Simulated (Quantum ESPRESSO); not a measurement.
# Si (I4/mmm) in Quantum ESPRESSO: further runs

Runs on Si. Level: r2SCAN. Tasks: single point, equation of state.

All numbers are computed with Quantum ESPRESSO 7.5; they aren't measurements. Logs are shortened: lines on timing, memory, paths and dates and some standing lists are left out, and cuts for length are marked.

## Step 1: The crystal as given

It takes space group I4/mmm (No. 139, tetragonal). Conventional cell: a = 3.254 Å, b = 3.254 Å, c = 2.641 Å, α = 90.00°, β = 90.00°, γ = 90.00°. Si (site symmetry 4/mmm) is surrounded by 10 Si at 2.64 to 2.65 Å.

This isn't the form of Si at room conditions, which is diamond.

## Step 2: Single point, r2SCAN, 13.14 Å³/atom

Input file pw.in:

```
&CONTROL
  calculation = 'scf'
  prefix = 'pwscf'
  outdir = './tmp'
  pseudo_dir = './pseudo'
  tstress = .true.
  disk_io = 'nowf'
/
&SYSTEM
  ibrav = 0
  nat = 1
  ntyp = 1
  ecutwfc = 40
  nbnd = 7
  input_dft = 'r2scan'
  occupations = 'smearing'
  smearing = 'fd'
  degauss = 0.00367493
  nosym = .true.
  nr1 = 24
  nr2 = 24
  nr3 = 24
/
&ELECTRONS
  conv_thr = 1d-08
  electron_maxstep = 120
  mixing_beta = 0.5
/
ATOMIC_SPECIES
Si    28.0850 Si_ONCV_PBE-1.2.upf
CELL_PARAMETERS angstrom
  -1.5937032655    1.5937032655    1.2933767800
   1.5937032655   -1.5937032655    1.2933767800
   1.5937032655    1.5937032655   -1.2933767800
ATOMIC_POSITIONS crystal
Si     0.0000000000    0.0000000000    0.0000000000
K_POINTS automatic
10 10 10 0 0 0
```

Potentials or basis: SG15 PBE 1.2.

The run is started by

```bash
$ OMP_NUM_THREADS=1 mpirun -n 2 pw.x -nk 2 -in pw.in > pw.out
```

pw.out:

```text
This program is part of the open-source Quantum ESPRESSO suite
     for quantum simulation of materials; please cite
         "P. Giannozzi et al., J. Phys.:Condens. Matter 21 395502 (2009);
         "P. Giannozzi et al., J. Phys.:Condens. Matter 29 465901 (2017);
         "P. Giannozzi et al., J. Chem. Phys. 152 154105 (2020);
     in publications or presentations arising from this work. More details at

     IMPORTANT: XC functional enforced from input :
     Exchange-correlation= R2SCAN
                           (   0   0   0   0   0 497 498)
     Any further DFT definition will be discarded
     Please, verify this is what you really want

     K-points division:     npool     =       2
     Subspace diagonalization in iterative solution of the eigenvalue problem:
     a serial algorithm will be used

     G-vector sticks info
     --------------------
     sticks:   dense  smooth     PW     G-vecs:    dense   smooth      PW
     Sum         257     257    121                 3001     3001     863

     Using Slab Decomposition

     bravais-lattice index     =            0
     lattice parameter (alat)  =       4.9106  a.u.
     unit-cell volume          =      88.6741 (a.u.)^3
     number of atoms/cell      =            1
     number of atomic types    =            1
     number of electrons       =         4.00
     number of Kohn-Sham states=            7
     kinetic-energy cutoff     =      40.0000  Ry
     charge density cutoff     =     160.0000  Ry
     scf convergence threshold =      1.0E-08
     mixing beta               =       0.5000
     number of iterations used =            8  plain     mixing
     Exchange-correlation= R2SCAN
                           (   0   0   0   0   0 497 498)

     celldm(1)=   4.910599  celldm(2)=   0.000000  celldm(3)=   0.000000
     celldm(4)=   0.000000  celldm(5)=   0.000000  celldm(6)=   0.000000

     crystal axes: (cart. coord. in units of alat)
               a(1) = (  -0.613298   0.613298   0.497725 )
               a(2) = (   0.613298  -0.613298   0.497725 )
               a(3) = (   0.613298   0.613298  -0.497725 )

     reciprocal axes: (cart. coord. in units 2 pi/alat)
               b(1) = (  0.000000  0.815264  1.004571 )
               b(2) = (  0.815264  0.000000  1.004571 )
               b(3) = (  0.815264  0.815264  0.000000 )

     PseudoPot. # 1 for Si read from file:
     Si_ONCV_PBE-1.2.upf
     Pseudo is Norm-conserving, Zval =  4.0
     Generated using ONCVPSP code by D. R. Hamann
     Using radial grid of  602 points,  4 beta functions with:
                l(1) =   0
                l(2) =   0
                l(3) =   1
                l(4) =   1

     atomic species   valence    mass     pseudopotential
     Si                4.00    28.08500     Si( 1.00)

     No symmetry found

   Cartesian axes

     site n.     atom                  positions (alat units)
         1        Si     tau(   1) = (   0.0000000   0.0000000   0.0000000  )

     number of k points=   504  Fermi-Dirac smearing, width (Ry)=  0.0037

     Number of k-points >= 100: set verbosity='high' to print them.

     Dense  grid:     3001 G-vectors     FFT dimensions: (  24,  24,  24)

     WARNING: libxc functional with ID  497 depends
      on external parameters: check the user_guide of
      QE if you need to modify them or to check their
      default values.

     WARNING: libxc functional with ID  498 depends
      on external parameters: check the user_guide of
      QE if you need to modify them or to check their
      default values.

     Initial potential from superposition of free atoms

     starting charge       3.9538, renormalised to       4.0000
     Starting wfcs are random

     Self-consistent Calculation

     iteration #  1     ecut=    40.00 Ry     beta= 0.50
     Davidson diagonalization with overlap
     ethr =  1.00E-02,  avg # of iterations =  7.2

     Threshold (ethr) on eigenvalues was too large:
     Diagonalizing with lowered threshold

     Davidson diagonalization with overlap
     ethr =  3.25E-04,  avg # of iterations =  1.8

     total energy              =      -7.83197839 Ry
     estimated scf accuracy    <       0.01319605 Ry

     iteration #  2     ecut=    40.00 Ry     beta= 0.50
     Davidson diagonalization with overlap
     ethr =  3.30E-04,  avg # of iterations =  1.0

     total energy              =      -7.83586764 Ry
     estimated scf accuracy    <       0.00346674 Ry

     iteration #  3     ecut=    40.00 Ry     beta= 0.50
     Davidson diagonalization with overlap
     ethr =  8.67E-05,  avg # of iterations =  2.1

     total energy              =      -7.83609185 Ry
     estimated scf accuracy    <       0.00001050 Ry

     iteration #  4     ecut=    40.00 Ry     beta= 0.50
     Davidson diagonalization with overlap
     ethr =  2.63E-07,  avg # of iterations =  4.5

     total energy              =      -7.83611205 Ry
     estimated scf accuracy    <       0.00000788 Ry

     iteration #  5     ecut=    40.00 Ry     beta= 0.50
     Davidson diagonalization with overlap
     ethr =  1.97E-07,  avg # of iterations =  1.0

     total energy              =      -7.83611299 Ry
     estimated scf accuracy    <       0.00000062 Ry

     iteration #  6     ecut=    40.00 Ry     beta= 0.50
     Davidson diagonalization with overlap
     ethr =  1.56E-08,  avg # of iterations =  2.0

     total energy              =      -7.83611319 Ry
     estimated scf accuracy    <       0.00000009 Ry

     iteration #  7     ecut=    40.00 Ry     beta= 0.50
     Davidson diagonalization with overlap
     ethr =  2.18E-09,  avg # of iterations =  2.0

     End of self-consistent calculation

     Number of k-points >= 100: set verbosity='high' to print the bands.

     the Fermi energy is    11.9926 ev

!    total energy              =      -7.83611322 Ry
     estimated scf accuracy    <          7.1E-09 Ry
     smearing contrib. (-TS)   =      -0.00025781 Ry
     internal energy E=F+TS    =      -7.83585541 Ry

     The total energy is F=E-TS. E is the sum of the following terms:
     one-electron contribution =       4.98395289 Ry
     hartree contribution      =       0.02870031 Ry
     xc contribution           =      -2.50401032 Ry
     ewald contribution        =     -10.34449829 Ry

     convergence has been achieved in   7 iterations

     Computing stress (Cartesian axis) and pressure

          total   stress  (Ry/bohr**3)                   (kbar)     P=      102.80
   0.00072200  -0.00000000   0.00000000          106.21       -0.00        0.00
  -0.00000000   0.00072200  -0.00000000           -0.00      106.21       -0.00
   0.00000000  -0.00000000   0.00065237            0.00       -0.00       95.97

=------------------------------------------------------------------------------=
   JOB DONE.
=------------------------------------------------------------------------------=
```

Run time: 46 s. Hardware: 2 MPI ranks of Arm Neoverse V1, shared host; peak memory 0.1 GiB.

Results:

- Free energy: -106.6158 eV
- Pressure: 10.3 GPa
- Band gap on the k mesh: none (metal or under the smearing width)

Caveat: the k mesh is coarse; the potentials were made for another functional, which shifts forces and pressure.

## Step 3: Single point, r2SCAN, 13.42 Å³/atom

Changes to pw.in since step 2:

```diff
@@ -31,5 +31,5 @@
 CELL_PARAMETERS angstrom
-  -1.5937032655    1.5937032655    1.2933767800
-   1.5937032655   -1.5937032655    1.2933767800
-   1.5937032655    1.5937032655   -1.2933767800
+  -1.6049268977    1.6049268977    1.3024853673
+   1.6049268977   -1.6049268977    1.3024853673
+   1.6049268977    1.6049268977   -1.3024853673
 ATOMIC_POSITIONS crystal
```

Potentials or basis: SG15 PBE 1.2.

The run is started by

```bash
$ OMP_NUM_THREADS=1 mpirun -n 2 pw.x -nk 2 -in pw.in > pw.out
```

It took 45 s on 2 MPI ranks of Arm Neoverse V1, shared host; peak memory 0.1 GiB.

Results (log left out):

| Property | Result |
| --- | --- |
| Free energy | -106.6319 eV |
| Pressure | 7.7 GPa |
| Band gap on the k mesh | none (metal or under the smearing width) |

Caveat: the k mesh is coarse; the potentials were made for another functional, which shifts forces and pressure.

## Step 4: Single point, r2SCAN, 13.70 Å³/atom

Changes to pw.in since step 3:

```diff
@@ -31,5 +31,5 @@
 CELL_PARAMETERS angstrom
-  -1.6049268977    1.6049268977    1.3024853673
-   1.6049268977   -1.6049268977    1.3024853673
-   1.6049268977    1.6049268977   -1.3024853673
+  -1.6159957088    1.6159957088    1.3114683088
+   1.6159957088   -1.6159957088    1.3114683088
+   1.6159957088    1.6159957088   -1.3114683088
 ATOMIC_POSITIONS crystal
```

The run is started by

```bash
$ OMP_NUM_THREADS=1 mpirun -n 2 pw.x -nk 2 -in pw.in > pw.out
```

It took 53 s on 2 MPI ranks of Arm Neoverse V1, shared host; peak memory 0.1 GiB.

It converged, with:

```
Free energy            : -106.6436 eV
Pressure               : 5.3 GPa
Band gap on the k mesh : none (metal or under the smearing width)
```

Caveat: the k mesh is coarse; the potentials were made for another functional, which shifts forces and pressure.

## Step 5: Single point, r2SCAN, 13.98 Å³/atom

Changes to pw.in since step 4:

```diff
@@ -31,5 +31,5 @@
 CELL_PARAMETERS angstrom
-  -1.6159957088    1.6159957088    1.3114683088
-   1.6159957088   -1.6159957088    1.3114683088
-   1.6159957088    1.6159957088   -1.3114683088
+  -1.6269149300    1.6269149300    1.3203298500
+   1.6269149300   -1.6269149300    1.3203298500
+   1.6269149300    1.6269149300   -1.3203298500
 ATOMIC_POSITIONS crystal
```

The run is started by

```bash
$ OMP_NUM_THREADS=1 mpirun -n 2 pw.x -nk 2 -in pw.in > pw.out
```

It took 57 s on 2 MPI ranks of Arm Neoverse V1, shared host; peak memory 0.1 GiB.

The run converged. Its results:

| Quantity | Value |
| --- | --- |
| Free energy | -106.6512 eV |
| Pressure | 3.1 GPa |
| Band gap on the k mesh | none (metal or under the smearing width) |

Caveat: the k mesh is coarse; the potentials were made for another functional, which shifts forces and pressure.

## Step 6: Single point, r2SCAN, 14.26 Å³/atom

Changes to pw.in since step 5:

```diff
@@ -31,5 +31,5 @@
 CELL_PARAMETERS angstrom
-  -1.6269149300    1.6269149300    1.3203298500
-   1.6269149300   -1.6269149300    1.3203298500
-   1.6269149300    1.6269149300   -1.3203298500
+  -1.6376895151    1.6376895151    1.3290740111
+   1.6376895151   -1.6376895151    1.3290740111
+   1.6376895151    1.6376895151   -1.3290740111
 ATOMIC_POSITIONS crystal
```

Potentials or basis: SG15 PBE 1.2.

The run is started by

```bash
$ OMP_NUM_THREADS=1 mpirun -n 2 pw.x -nk 2 -in pw.in > pw.out
```

It took 57 s on 2 MPI ranks of Arm Neoverse V1, shared host; peak memory 0.1 GiB.

It converged, with:

```
Free energy            : -106.6551 eV
Pressure               : 1.0 GPa
Band gap on the k mesh : none (metal or under the smearing width)
```

Caveat: the k mesh is coarse; the potentials were made for another functional, which shifts forces and pressure.

## Step 7: Single point, r2SCAN, 14.54 Å³/atom

Changes to pw.in since step 6:

```diff
@@ -31,5 +31,5 @@
 CELL_PARAMETERS angstrom
-  -1.6376895151    1.6376895151    1.3290740111
-   1.6376895151   -1.6376895151    1.3290740111
-   1.6376895151    1.6376895151   -1.3290740111
+  -1.6483241605    1.6483241605    1.3377046037
+   1.6483241605   -1.6483241605    1.3377046037
+   1.6483241605    1.6483241605   -1.3377046037
 ATOMIC_POSITIONS crystal
```

The run is started by

```bash
$ OMP_NUM_THREADS=1 mpirun -n 2 pw.x -nk 2 -in pw.in > pw.out
```

Run time: 57 s. Hardware: 2 MPI ranks of Arm Neoverse V1, shared host; peak memory 0.1 GiB.

The run converged. Its results:

```yaml
Free_energy: -106.6555 eV
Pressure: -0.8 GPa
Band_gap_on_the_k_mesh: none (metal or under the smearing width)
```

Caveat: the k mesh is coarse; the potentials were made for another functional, which shifts forces and pressure.

## Step 8: Single point, r2SCAN, 14.82 Å³/atom

Changes to pw.in since step 7:

```diff
@@ -31,5 +31,5 @@
 CELL_PARAMETERS angstrom
-  -1.6483241605    1.6483241605    1.3377046037
-   1.6483241605   -1.6483241605    1.3377046037
-   1.6483241605    1.6483241605   -1.3377046037
+  -1.6588233236    1.6588233236    1.3462252449
+   1.6588233236   -1.6588233236    1.3462252449
+   1.6588233236    1.6588233236   -1.3462252449
 ATOMIC_POSITIONS crystal
```

The run is started by

```bash
$ OMP_NUM_THREADS=1 mpirun -n 2 pw.x -nk 2 -in pw.in > pw.out
```

Run time: 58 s. Hardware: 2 MPI ranks of Arm Neoverse V1, shared host; peak memory 0.1 GiB.

It converged, with:

- Free energy: -106.6529 eV
- Pressure: -2.4 GPa
- Band gap on the k mesh: none (metal or under the smearing width)

Caveat: the k mesh is coarse; the potentials were made for another functional, which shifts forces and pressure.

## Step 9: Equation of state, r2SCAN

Potentials or basis: SG15 PBE 1.2.

No new run: the results of the series are fitted here.

What came out:

- Equilibrium volume: 14.44 Å³/atom
- Bulk modulus at fixed shape and positions: 95 GPa
- Pressure derivative of the bulk modulus: 3.8 (rough: it moves with the points fitted)

Energy against volume, from the lowest point:
```
volume (Å³/atom)  energy (meV/atom)
          13.140              39.76
          13.420              23.65
          13.699              11.90
          13.979               4.28
          14.258               0.46
          14.538               0.00
          14.818               2.57
```

Caveat: the potentials were made for another functional, which shifts forces and pressure; the cell was scaled at fixed shape and fractional positions, which overstates the stiffness of a crystal with free parameters, most of all of layers and chains.
